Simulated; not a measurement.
# TaRu (P4/mmm): projected density of states with r2SCAN0

Aim: the projected density of states of TaRu with r2SCAN0.

Everything below comes from runs of the program. Logs are shortened: lines on timing, memory, paths and dates and some standing lists are left out, and cuts for length are marked.

**1. The undisturbed crystal**

Symmetry: P4/mmm, No. 123, tetragonal system. The conventional cell has a = 3.053 Å, b = 3.053 Å, c = 3.389 Å, α = 90.00°, β = 90.00°, γ = 90.00°. Ta (site symmetry 4/mmm) is surrounded by 8 Ru at 2.74 Å and 4 Ta at 3.05 Å. Around Ru (site symmetry 4/mmm) lie 8 Ta at 2.74 Å and 4 Ru at 3.05 Å.

**2. Projected density of states, r2SCAN0 (volume scaled by 0.8)**

input.yaml

```yaml
crystal:
  lattice: { a: 2.83415414, b: 2.83415414, c: 3.14606891, alpha: 90.0, beta: 90.0, gamma: 90.0 }
  space_group: 123
  reduce_to_primitive: true
  atoms:
    - { symbol: Ta, wyckoff: "1d", position: [0.5, 0.5, 0.5] }
    - { symbol: Ru, wyckoff: "1a", position: [0.0, 0.0, 0.0] }
hamiltonian:
  xc: r2scan0
  pseudopotentials: { kind: paw, partial_waves: polarizable }
kpoints:
  mp_grid: { grid: [7, 7, 6] }
scf:
  occupations: { method: fermi_dirac, width: 0.15 }
  n_extra_bands: 6
output:
  forces: true
  stress: true
  eigenvalues: true
  dos: { projected: true, de: 0.05 }
```

Potentials or basis: built-in PAW polarizable.

Command:

```console
$ dft run input.yaml --threads 1 --pin off --max-ram 2560MiB --backend cpu --events-out ev --progress --plain --runs-dir out
```

The log of the run:

```text
Warning: output.stress: scf.convergence.dr2_threshold = 1e-7 eV (the SCF's general default) is looser than the 2e-10 eV advised for a printed stress (1e-10 eV for each atom of the cell: 2). What an SCF threshold leaves in a stress goes as its square root, and in the free energy as the threshold itself, and one threshold admits the most on a small cell: of the crystals measured, under no hybrid functional and no lock of the moments, on runs that ended without the residual-converged pass, on stresses that held no estimate of that error, the worst erred by over 100 MPa in a component at 1e-7 eV an atom and by under 5 at 1e-10. Set scf.convergence.dr2_threshold to 2e-10 eV or tighter. The threshold is an SCF's pass mark: one that does not reach it within its budget of iterations ends unconverged, or closes short of it on a stop that the run arms, and scf.convergence.dr2_threshold's page says what that costs each kind of run
Warning: output.stress: scf.exx.energy_threshold = 1e-6 eV is looser than the 2e-8 eV advised for a stress under a hybrid functional (1e-8 eV for each atom of the cell: 2). Every SCF of the exchange loop can meet its threshold on dr2 while the loop round them stops early: no threshold on dr2 bounds what that leaves in the stress. Set scf.exx.energy_threshold to 2e-8 eV or tighter. The threshold is the loop's pass mark: a loop that does not reach it within its budget of cycles ends unconverged, and scf.exx.energy_threshold's page has the law
Warning: RAYON_NUM_THREADS=1 ignored (pool sized by the plan → 1); use --threads N
crystal.space_group: 123 is read as P4/mmm: the typed cell holds Ta1Ru1 (Ta 1d, Ru 1a). Least distances (Å): Ta–Ta 2.834, Ta–Ru 2.548, Ru–Ru 2.834
crystal.space_group generates its sites in this order, which a site index counts, at these fractional coordinates of the primitive cell where crystal.reduce_to_primitive is true, and else of the cell that is read (crystal.supercell repeats the list replica by replica, and crystal.defects acts on that): 0: Ta [0.500000, 0.500000, 0.500000]; 1: Ru [0.000000, 0.000000, 0.000000];
scf.n_extra_bands = 6 over 15 filled bands (N_el = 29.0): the run solves 21 bands
Engine: dft, x86_64-unknown-linux-gnu
Pseudopotentials: kind: paw
Pseudopotential: Ta, paw, valence charge 13, recommended cutoff 500 eV (meta_gga), Ta.paw
Pseudopotential: Ru, paw, valence charge 16, recommended cutoff 500 eV (meta_gga), Ru.paw
Functional definition: r2SCAN0
  parameter a = 0.25
  parameter k0 = 0.174
  parameter k1 = 0.065
  parameter a1 = 4.9479
  exchange = (1 - a)*r2scan_x(k0 = k0, k1 = k1, a1 = a1) + a*exact_x
  correlation = r2scan_c
Crystal: 2 atoms, lattice volume = 25.271 Å³
Basis set: ecut = 500 eV, 643 PW (Γ), exchange–correlation on 96×96×96 points (64 copies of the dense FFT grid, shifted against one another)
Bands: 21, of which v1, the nominal top of the filled ones, is band 15 counted from 1 (14 counted from 0)
Symmetry: 16 space group operations
Space group: P4/mmm (ITA 123), of the structure as read, at distance tolerance 2.9e-5 Å
k-points: 40 of 294
Non-local potential: Ta, projectors of the file, l = 0: 3, l = 1: 2, l = 2: 2, l = 3: 1
Non-local potential: Ru, projectors of the file, l = 0: 3, l = 1: 2, l = 2: 2, l = 3: 1
PAW form: soft (Blöchl's): semilocal exchange-correlation on the pseudo side does not see the compensation charge
PAW frozen core: Ta, regenerated for the run's functional, and the local potential with it (the file was generated under x = pbe(κ = 0.804, μ = 0.2195149727645171), c = pbe(β = 0.06672455060314922))
PAW frozen core: Ru, regenerated for the run's functional, and the local potential with it (the file was generated under x = pbe(κ = 0.804, μ = 0.2195149727645171), c = pbe(β = 0.06672455060314922))
PAW one-centre angular grid: Ta, 590 points (default); XC on 160 Gauss nodes
PAW one-centre angular grid: Ru, 590 points (default); XC on 160 Gauss nodes
Initial density: superposition of atomic densities (neutral atoms: chi_scale 0, normalization atom), corrected by the library's trained network
Initial wavefunctions: pseudopotential atomic-orbital guess
Functional: x = r2scan, c = r2scan; τ floored in thin density (d = 2e-4 eV/Å³), warm-up for x = 0.75 r2scan + 0.25 exact, c = r2scan; τ floored in thin density (d = 2e-4 eV/Å³)
Partial waves of Ru: polarizable
Partial waves of Ta: polarizable
SCF iter   1: F=—  HF=-15834.237288 eV  |F-HF|=—  |Δ(HF+E_count)|=         —  Δρ=1.58e-2  dr2=6.91e-2  dr2_τ=6.26e-2  ethr=1.77e-3  ⟨swp⟩=6.4  Hψ=3273  notcnv=0
preconditioner: auto → none  [metal: Δε(μ)=0.191 eV  Ē_g=10.179 eV  σ=0.150 eV  W_gap=0.29  n_scr=6 (ndim 8)  ℏωp=26.6 eV  f_vac=0.000  D(μ)=1.00/eV (n_scr^D=6)  sad-step TF]
SCF iter   2: F=—  HF=-15834.285517 eV  |F-HF|=—  |Δ(HF+E_count)|=   4.82e-2  Δρ=9.29e-3  dr2=2.30e-2  dr2_τ=9.17e-4  ethr=2.38e-4  ⟨swp⟩=2.5  Hψ=1519  notcnv=0
SCF iter   3: F=—  HF=-15834.282998 eV  |F-HF|=—  |Δ(HF+E_count)|=   2.52e-3  Δρ=5.25e-3  dr2=9.37e-3  dr2_τ=9.89e-4  ethr=7.93e-5  ⟨swp⟩=3.0  Hψ=2154  notcnv=0  defer=1
SCF iter   4: F=—  HF=-15834.281982 eV  |F-HF|=—  |Δ(HF+E_count)|=   1.02e-3  Δρ=2.89e-3  dr2=3.36e-3  dr2_τ=3.06e-4  ethr=3.23e-5  ⟨swp⟩=3.0  Hψ=1649  notcnv=0
iter 5 solved again at ethr=5.63e-7 eV; its pass at ethr=1.16e-5 eV (dr2=1.63e-4 eV) is discarded
SCF iter   5: F=—  HF=-15834.281479 eV  |F-HF|=—  |Δ(HF+E_count)|=   5.03e-4  Δρ=7.18e-4  dr2=1.66e-4  dr2_τ=3.26e-6  ethr=5.63e-7  ⟨swp⟩=2.4  Hψ=2959  notcnv=0
SCF iter   6: F=—  HF=-15834.281457 eV  |F-HF|=—  |Δ(HF+E_count)|=   2.23e-5  Δρ=1.14e-4  dr2=1.04e-6  dr2_τ=3.69e-7  ethr=5.63e-7  ⟨swp⟩=3.0  Hψ=1549  notcnv=0
SCF iter   7: F=—  HF=-15834.281458 eV  |F-HF|=—  |Δ(HF+E_count)|=   9.10e-7  Δρ=2.79e-5  dr2=1.02e-7  dr2_τ=1.32e-8  ethr=3.59e-9  ⟨swp⟩=3.5  Hψ=1891  notcnv=0
SCF iter   8: F=—  HF=-15834.281458 eV  |F-HF|=—  |Δ(HF+E_count)|=   2.76e-8  Δρ=4.68e-6  dr2=2.81e-9  dr2_τ=7.32e-10  ethr=3.51e-10  ⟨swp⟩=3.0  Hψ=1633  notcnv=0
SCF iter   9: F=-15834.281458 eV  HF=-15834.281458 eV  |F-HF|=2.18e-11  |Δ(HF+E_count)|=  8.73e-10  Δρ=5.49e-7  dr2=6.24e-11  dr2_τ=1.06e-11  ethr=9.69e-12  ⟨swp⟩=3.0  Hψ=1922  notcnv=0
SCF 1 converged in 9 iterations: F = -15834.281458 eV  dr2 = 6.24e-11
Initial density: handed on by an earlier stage of this run
Initial wavefunctions: those handed on with the density
Functional: x = 0.75 r2scan + 0.25 exact, c = r2scan; τ floored in thin density (d = 2e-4 eV/Å³)
Frozen-core exchange: fock
Partial waves of Ru: polarizable
Partial waves of Ta: polarizable
iter 1 solved again at ethr=1.66e-4 eV; its pass at ethr=1.00e-1 eV (dr2=4.82e-2 eV) is discarded
SCF iter   1: F=—  HF=-15828.620233 eV  |F-HF|=—  |Δ(HF+E_count)|=         —  Δρ=1.21e-2  dr2=5.23e-2  dr2_τ=6.34e-3  ethr=1.66e-4  ⟨swp⟩=3.6  Hψ=3607  notcnv=0
preconditioner: auto → none  [metal: Δε(μ)=0.234 eV  Ē_g=12.082 eV  σ=0.150 eV  W_gap=0.33  n_scr=6 (ndim 8)  ℏωp=26.6 eV  f_vac=0.000  D(μ)=0.35/eV (n_scr^D=0)]
SCF iter   2: F=—  HF=-15828.626341 eV  |F-HF|=—  |Δ(HF+E_count)|=   6.11e-3  Δρ=1.04e-2  dr2=3.31e-2  dr2_τ=5.18e-3  ethr=1.65e-4  ⟨swp⟩=3.0  Hψ=1866  notcnv=0
SCF iter   3: F=—  HF=-15828.620647 eV  |F-HF|=—  |Δ(HF+E_count)|=   5.69e-3  Δρ=4.35e-3  dr2=5.17e-3  dr2_τ=5.93e-4  ethr=1.06e-4  ⟨swp⟩=3.0  Hψ=1660  notcnv=0
SCF iter   4: F=—  HF=-15828.620605 eV  |F-HF|=—  |Δ(HF+E_count)|=   4.16e-5  Δρ=2.07e-3  dr2=6.80e-4  dr2_τ=1.66e-5  ethr=1.49e-5  ⟨swp⟩=2.5  Hψ=1479  notcnv=0
SCF iter   5: F=—  HF=-15828.621073 eV  |F-HF|=—  |Δ(HF+E_count)|=   4.68e-4  Δρ=4.64e-4  dr2=3.03e-5  dr2_τ=3.91e-6  ethr=1.47e-6  ⟨swp⟩=3.0  Hψ=1781  notcnv=0
SCF iter   6: F=-15828.621115 eV  HF=-15828.621115 eV  |F-HF|=1.39e-7  |Δ(HF+E_count)|=   4.20e-5  Δρ=5.01e-5  dr2=2.86e-6  dr2_τ=1.47e-7  ethr=4.45e-8  ⟨swp⟩=3.5  Hψ=2175  notcnv=0  defer=1
SCF 2 stopped early in 6 iterations: F = -15828.621115 eV  dr2 = 2.86e-6
hybrid outer 1: dexx = +2.475e-2 eV, tail = 3.52e-5 eV
Frozen-core exchange: fock
Partial waves of Ru: polarizable
Partial waves of Ta: polarizable
SCF iter   1: F=—  HF=-15828.621103 eV  |F-HF|=—  |Δ(HF+E_count)|=         —  Δρ=1.08e-4  dr2=2.78e-6  dr2_τ=1.35e-6  ethr=6.07e-7  ⟨swp⟩=4.1  Hψ=2092  notcnv=0
preconditioner: auto → none  [metal: Δε(μ)=0.140 eV  Ē_g=12.030 eV  σ=0.150 eV  W_gap=0.23  n_scr=6 (ndim 8)  ℏωp=26.6 eV  f_vac=0.000  D(μ)=0.31/eV (n_scr^D=0)]
SCF iter   2: F=—  HF=-15828.621106 eV  |F-HF|=—  |Δ(HF+E_count)|=   3.43e-6  Δρ=6.40e-5  dr2=1.19e-6  dr2_τ=1.08e-7  ethr=4.75e-9  ⟨swp⟩=3.1  Hψ=1729  notcnv=0  defer=1
SCF iter   3: F=—  HF=-15828.621108 eV  |F-HF|=—  |Δ(HF+E_count)|=   1.78e-6  Δρ=4.21e-5  dr2=9.74e-7  dr2_τ=6.36e-8  ethr=1.66e-9  ⟨swp⟩=3.2  Hψ=1928  notcnv=0  defer=2
SCF iter   4: F=—  HF=-15828.621110 eV  |F-HF|=—  |Δ(HF+E_count)|=   1.30e-6  Δρ=1.97e-5  dr2=1.43e-7  dr2_τ=7.54e-9  ethr=1.66e-9  ⟨swp⟩=3.1  Hψ=1694  notcnv=0  defer=2
SCF iter   5: F=—  HF=-15828.621110 eV  |F-HF|=—  |Δ(HF+E_count)|=   1.37e-7  Δρ=1.02e-5  dr2=4.77e-8  dr2_τ=3.10e-9  ethr=3.51e-10  ⟨swp⟩=3.3  Hψ=1757  notcnv=0  defer=3
SCF iter   6: F=-15828.621110 eV  HF=-15828.621110 eV  |F-HF|=1.77e-9  |Δ(HF+E_count)|=   7.22e-9  Δρ=2.40e-6  dr2=2.52e-9  dr2_τ=2.83e-11  ethr=1.44e-10  ⟨swp⟩=2.5  Hψ=1557  notcnv=0  defer=8
SCF 3 converged in 6 iterations: F = -15828.621110 eV  dr2 = 2.52e-9
  Residual-converged pass: ⟨swp⟩=3.0  Hψ=1721  notcnv=0  max |occ|·‖R‖ = 2.3e-6 eV (tolerance 2.4e-6 eV)  dr2=2.47e-9  dr2_τ=3.19e-11  dr2_onsite=4.72e-11  max |Δocc| = 9.7e-12
hybrid outer 2: dexx = +2.262e-5 eV, tail = 3.47e-8 eV, Δε = 2.15e-2 eV (about 8.64e-4 eV left of the loop's levels)
hybrid SCF converged: 2 outer / 12 inner (+9 warm-up), last move |dexx| = 2.26e-5 eV, tail = 3.47e-8 eV
Stability not checked: this state was not tested for a lower state beside it, because the functional holds exact exchange (a hybrid, or Hartree-Fock), whose exchange loop this test does not read (fock_operator; see scf.lower_state_search)
Free energy (F): -15828.621110 eV
Frozen-core exchange: fock
Harris-Foulkes:  -15828.621110 eV  (|F-HF|=1.77e-9)
Internal energy: -15828.594821 eV  (E = F + TS)
E sigma→0 (E₀):  -15828.607965 eV
Entropy (-TS):   -0.026289 eV (-13.145 meV/atom)
Fermi energy:    27.679341 eV
--- Per-component energies (eV) ---
  E_band       = -98.507857
  E_kinetic    = 901.822244
  E_local      = -1556.117923  (includes V_loc(G=0)·N_el)
  E_nonlocal   = 361.734306
  E_hartree    = 539.150002
  E_xc         = -307.346798
  E_vxc        = -382.357784  (∫ρ·V_xc dr)
  E_exx        = -104.602940  (= α·E_x^exact, valence–valence)
  E_paw        = -11882.270463  (= ΣΔE_a)
  E_vpaw       = -314.050621  (= ΣTr[D̂ρ^β])
  E_aug_tail   = 0.000172  (compensation charges beyond the density's cutoff)
  E_vtau       = 21.366421  (kinetic-family band-sum trace: ∫τ·v_τ [+ j·A + Jᵃ·Aᵃ] dr)
  E_ewald      = -3776.416078
  E_core_change = -4.547341  (= ΣΔE_core)
  E_smearing   = -0.026289  (= −TS)
  E_closure    = -0.000001  (closes the sum)
  Σ components = -15828.621110   (vs F -15828.621110, Δ=0.00e0)
--- Forces (eV/Å), atoms counted from 1 ---
  atom   1  Ta     0.00000000    -0.00000000     0.00000000
  atom   2  Ru     0.00000000    -0.00000000     0.00000000
  max |Σ_I F_I| component: 4.73e-30 eV/Å
--- Stress (GPa, compression-positive) ---
       91.901018      -0.000000       0.000000
       -0.000000      91.901018      -0.000000
        0.000000      -0.000000      83.489016
  P = ⅓ Tr σ = 89.0970 GPa (890.970 kbar)
--- Band table (eV; the first three rows and the last of 40) ---
  k-point 0: bands = ["-52.2383", "-46.1699", "-20.4657", "-20.2256", "-20.2256", "-10.7294", "-10.4745", "-10.4745", "15.7248", "17.7929", "18.1667", "23.1137", "23.1137", "24.3953", "28.6468", "30.9837", "34.6135", "34.7054", "34.7054", "37.1049", "40.2704"]
  k-point 1: bands = ["-52.2317", "-46.1722", "-20.4843", "-20.2152", "-20.2152", "-10.8865", "-10.4928", "-10.4928", "16.5156", "18.4274", "18.5671", "23.2583", "23.2583", "24.6236", "27.0495", "30.8691", "32.7347", "32.7347", "34.0868", "35.5888", "42.9105"]
  k-point 2: bands = ["-52.2188", "-46.1769", "-20.5209", "-20.1945", "-20.1945", "-11.1924", "-10.5297", "-10.5297", "18.4876", "19.7070", "19.8511", "23.6706", "23.6706", "24.4964", "25.1468", "29.7630", "30.1782", "30.1782", "33.0218", "33.4828", "47.2132"]
  k-point 39: bands = ["-52.1324", "-46.0343", "-20.5825", "-20.5726", "-20.4956", "-11.4744", "-11.4494", "-11.1008", "21.0193", "21.2759", "21.8490", "22.9371", "23.0506", "23.2368", "26.8429", "29.2740", "33.6190", "34.7062", "39.3871", "39.5469", "40.8771"]
```

It took 43 s on 1 thread of Intel Xeon 6975P-C (Granite Rapids), shared host; peak memory 2 GiB.

Results:

```
Free energy                          : -15828.6211 eV
Pressure                             : 89.1 GPa
Band gap on the k mesh               : none (metal or under the smearing width)
Density of states at the Fermi level : 0.92 states/eV per cell
```

States per cell in windows of 1 eV (zero at the Fermi level; states under -8 eV left out):
| from (eV) | total | Ru 4d | Ta 5d | Ru 5s | Ta 6s | Ta 5p | Ta 5s |
| --- | --- | --- | --- | --- | --- | --- | --- |
| -8.0 | 1.95 | 1.13 | 0.64 | 0.08 | 0.05 | 0.03 | 0.00 |
| -7.0 | 1.91 | 1.28 | 0.54 | 0.04 | 0.01 | 0.03 | 0.00 |
| -6.0 | 1.63 | 1.10 | 0.46 | 0.02 | 0.01 | 0.02 | 0.00 |
| -5.0 | 1.92 | 1.28 | 0.41 | 0.10 | 0.06 | 0.03 | 0.00 |
| -4.0 | 1.49 | 0.81 | 0.43 | 0.07 | 0.09 | 0.02 | 0.00 |
| -3.0 | 0.47 | 0.19 | 0.16 | 0.03 | 0.05 | 0.01 | 0.00 |
| -2.0 | 0.44 | 0.19 | 0.18 | 0.02 | 0.02 | 0.00 | 0.00 |
| -1.0 | 0.75 | 0.31 | 0.36 | 0.02 | 0.02 | 0.00 | 0.00 |
| 0.0 | 1.16 | 0.41 | 0.65 | 0.02 | 0.03 | 0.00 | 0.00 |
| 1.0 | 1.37 | 0.51 | 0.78 | 0.01 | 0.02 | 0.00 | 0.00 |
| 2.0 | 1.83 | 0.57 | 1.08 | 0.06 | 0.02 | 0.00 | 0.00 |
| 3.0 | 1.02 | 0.27 | 0.63 | 0.07 | 0.01 | 0.00 | 0.00 |
| 4.0 | 0.85 | 0.17 | 0.57 | 0.06 | 0.02 | 0.00 | 0.00 |
| 5.0 | 1.18 | 0.21 | 0.86 | 0.04 | 0.04 | 0.00 | 0.00 |
| 6.0 | 1.06 | 0.18 | 0.73 | 0.04 | 0.05 | 0.00 | 0.00 |
| 7.0 | 0.35 | 0.05 | 0.14 | 0.03 | 0.06 | 0.00 | 0.00 |

Caveat: the PAW data sets come from PBE, with cores solved anew for the run's functional, which leaves a small shift of forces and pressure; the thresholds are loose for stress. The run has no spin-orbit coupling, so splittings on Ta are missing.
